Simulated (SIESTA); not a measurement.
The system is MnNi3.

```
Ni Mn
1.0
     3.59300    0.00000    0.00000
     0.00000    3.59300    0.00000
     0.00000    0.00000    3.59300
Ni Mn
3 1
Direct
  0.50000 0.50000 0.00000
  0.50000 0.00000 0.50000
  0.00000 0.50000 0.50000
  0.00000 0.00000 0.00000
```

* Program: SIESTA 5.4.2
* Task: single point
* Functional: PBE
* Potentials or basis: PseudoDojo 0.4 standard (PBE files)
* Basis: DZP (energy shift 0.003 Ry; two zetas on semicore shells)
* Grid cutoff: 800 Ry
* Energy shift: 0.003 Ry
* k mesh: 7 × 7 × 7
* Occupations: fermi-dirac, width 0.05 eV
* Spin: collinear spin, ferromagnetic start
* Starting moments: [1.0, 1.0, 1.0, 4.0] μB

On this cell: pressure -5.1 GPa; largest force zero by symmetry; net moment 4.96 μB per cell; site moments Ni +0.48; Mn +3.53 μB; band gap on the k mesh none (metal or under the smearing width).

The same run follows on a disturbed copy (atoms moved at random, drawn with an rms of 0.05 Å):

```xyz
4
Lattice="3.5930 0.0000 0.0000 0.0000 3.5930 0.0000 0.0000 0.0000 3.5930" Properties=species:S:1:pos:R:3 pbc="T T T"
Ni    1.8055    1.7985    0.0116
Ni    1.7945    0.0408    1.7695
Ni   -0.0387    1.7986    1.7828
Mn   -0.0044    0.0045    0.0123
```

Question: What changes?

Answer: The energy (extrapolated to zero smearing) moves by +6.4 meV/atom; pressure -5.0 GPa; largest force 0.489 eV/Å; net moment 4.96 μB per cell; site moments Ni +0.48; Mn +3.53 μB; band gap on the k mesh none (metal or under the smearing width).

Forces on the atoms (eV/Å):
```
Ni  -0.277  0.171 -0.241
Ni  -0.149 -0.327  0.331
Ni   0.363  0.169  0.191
Mn   0.061 -0.013 -0.273
```

Stress tensor (GPa, compression positive):
```
-5.01  0.10  0.10
 0.10 -4.96 -0.11
 0.10 -0.11 -5.06
```

Caveats: short orbitals over semicore shells can move pressures by several GPa; the basis of atomic orbitals isn't converged, which shifts pressures, moduli and gaps.

Cost: of two timed runs behind this (PBE single point; inputs of 4 atoms), the shorter took 3.2 min of wall time and the longer 3.3 min, on one thread of Arm Neoverse V1. Launch command of the longer: `siesta MnNi3.fdf > MnNi3.out 2>&1`. The hosts were shared with other jobs, which can slow a run.
